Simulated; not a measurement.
Yb5Y3Al4Si8: frames of a relaxation, 5 Yb, 3 Y on the 8 sites of Yb, cell and atoms relaxed

All numbers are calculated (PBE, collinear spin, no spin-orbit coupling; PAW set soft_2, 420 eV, k-mesh 4×4×4), not measured.

Positions in Å and forces in eV/Å; free energies count from the last frame, each frame in a plane-wave basis chosen at its own cell.

```
20
Lattice="0.000 6.833 -4.332 0.000 -6.833 -4.332 -6.833 0.000 4.332" Properties=species:S:1:pos:R:3:forces:R:3 pbc="T T T" step=1 dE=0.077eV
Yb   -5.642   -2.210   -2.164    0.108    0.126    0.027
Yb   -5.645   -2.195    2.171    0.081   -0.123    0.085
Yb   -4.666    1.164    2.178    0.218    0.134   -0.085
Yb   -4.585    1.204   -2.185   -0.261    0.109    0.174
Y    -1.184   -4.636   -2.170    0.022   -0.002    0.029
Y    -1.165    2.198   -2.184   -0.320   -0.047    0.051
Y    -2.238   -1.246   -2.141    0.070    0.217   -0.072
Yb   -2.240    5.627   -2.200    0.106   -0.089    0.211
Al   -6.864   -0.013   -0.009    0.068    0.083   -0.064
Al   -6.819   -0.001   -4.351   -0.073   -0.055    0.136
Al   -3.392    3.422    0.029   -0.023   -0.103   -0.137
Al   -3.435   -3.424    0.015    0.048    0.002    0.015
Si   -4.243   -0.879   -4.300   -0.119    0.068   -0.226
Si   -4.290   -0.847    0.038    0.198    0.119   -0.283
Si   -5.968    2.584    0.009    0.019   -0.142   -0.163
Si   -5.987   -4.248   -0.017    0.082   -0.117    0.174
Si   -2.547    0.848   -0.005   -0.300   -0.170    0.013
Si   -2.608    0.844   -4.368    0.182   -0.091    0.172
Si   -0.828   -2.563   -4.350   -0.191    0.007    0.029
Si   -0.857    4.238   -4.312    0.083    0.074   -0.086
```

```
20
Lattice="0.007 6.840 -4.327 -0.007 -6.839 -4.326 -6.840 -0.007 4.327" Properties=species:S:1:pos:R:3:forces:R:3 pbc="T T T" step=5 dE=0.000eV
Yb   -5.629   -2.217   -2.163    0.002   -0.001    0.001
Yb   -5.627   -2.224    2.164   -0.003   -0.002   -0.001
Yb   -4.633    1.190    2.164   -0.001   -0.001    0.000
Yb   -4.637    1.197   -2.163    0.001    0.000    0.000
Y    -1.204   -4.635   -2.163    0.000    0.002    0.000
Y    -1.205    2.209   -2.163    0.002    0.001    0.000
Y    -2.225   -1.216   -2.163   -0.001    0.004    0.000
Yb   -2.217    5.623   -2.163    0.001   -0.003    0.000
Al   -6.848   -0.012   -0.013    0.000   -0.001    0.002
Al   -6.848   -0.011   -4.313    0.001   -0.002   -0.002
Al   -3.412    3.409   -0.012   -0.001    0.000   -0.001
Al   -3.419   -3.430    0.014   -0.001   -0.001   -0.001
Si   -4.271   -0.857   -4.331    0.000    0.000    0.001
Si   -4.271   -0.857    0.005   -0.001    0.000   -0.001
Si   -5.989    2.563    0.001    0.001    0.001    0.003
Si   -5.996   -4.277    0.000    0.001    0.001   -0.003
Si   -2.584    0.829    0.006    0.001   -0.001   -0.002
Si   -2.584    0.829   -4.332    0.001    0.000    0.002
Si   -0.845   -2.581   -4.336   -0.001    0.002    0.004
Si   -0.838    4.259   -4.317   -0.002    0.001   -0.003
```

Caveats: 4f shell without a U, which puts 4f levels too near the Fermi level; a moment set at the start was lost; open f or d shells may hold a state above the lowest.

Timing: the PBE cell relaxation behind this (20 atoms in its input) took 11 min (wall time) on 8 threads of Arm Neoverse V2, with a peak memory of 3.8 GiB. Launch command: `dft run input.yaml --threads 8 --pin off --max-ram 14336MiB --backend cpu --events-out ev --progress --plain --runs-dir out`. The host was shared, and the program was a development build.
